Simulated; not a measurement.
Relax this structure to zero stress and force, keeping its symmetry:

```
Zr Cl
1.0
     1.69100    0.97630    6.46000
    -1.69100    0.97630    6.46000
     0.00000   -1.95260    6.46000
Zr Cl
1 2
Direct
  0.00000 0.00000 0.00000
  0.57900 0.57900 0.57900
  0.75400 0.75400 0.75400
```

These are results of DFT PBE+D3(BJ), scalar-relativistic, plane waves, PAW, not measurements.

Settings: cutoff 420 eV, Γ-centred mesh 9×9×9 on the computed 3-atom cell, Gaussian smearing of 0.02 eV; no spin polarisation.

**Question.** What does it relax to?

**Answer.** The volume falls by 0.18 Å³/atom to 21.15 Å³/atom, and the energy falls by 0.9 meV/atom. Final structure:
Space group R3m:H (No. 160). a = 3.375 Å, b = 3.375 Å, c = 19.300 Å, α = 90.00°, β = 90.00°, γ = 120.00°
```json
{"atom": "Zr", "site": "3a", "symmetry": "3m", "x": "0.0000", "y": "0.0000", "z": "0.0001"}
{"atom": "Cl", "site": "3a", "symmetry": "3m", "x": "0.3333", "y": "0.6667", "z": "0.0888"}
{"atom": "Cl", "site": "3a", "symmetry": "3m", "x": "0.0000", "y": "0.0000", "z": "0.2448"}
```

Course of the relaxation (steps run on the plane waves of an earlier cell, and the basis is chosen afresh near the end, so energy and pressure can step there; trial steps that raised the energy were taken back; energies are free energies):

| step | E − E_final (meV/atom) | largest force component (eV/Å) | P (GPa) | V (Å³/atom) |
| --- | --- | --- | --- | --- |
| 1 | 0.9 | 0.167 | 0.32 | 21.33 |
| 2 | 1.7 | 0.164 | 0.14 | 20.80 |
| 3 | 0.0 | 0.005 | -0.04 | 21.17 |
| 4 | 0.0 | 0.001 | 0.00 | 21.15 |
| 5 | 0.0 | 0.001 | 0.00 | 21.15 |

A run of the PBE+D3(BJ) cell relaxation behind this (3 atoms in its input) needed 53 s on one thread of Arm Neoverse V1. The command was `dft run input.yaml --threads 1 --pin off --max-ram 2560MiB --backend cpu --events-out ev --progress --plain --runs-dir out`. The host was shared with other jobs. The program was a development build.
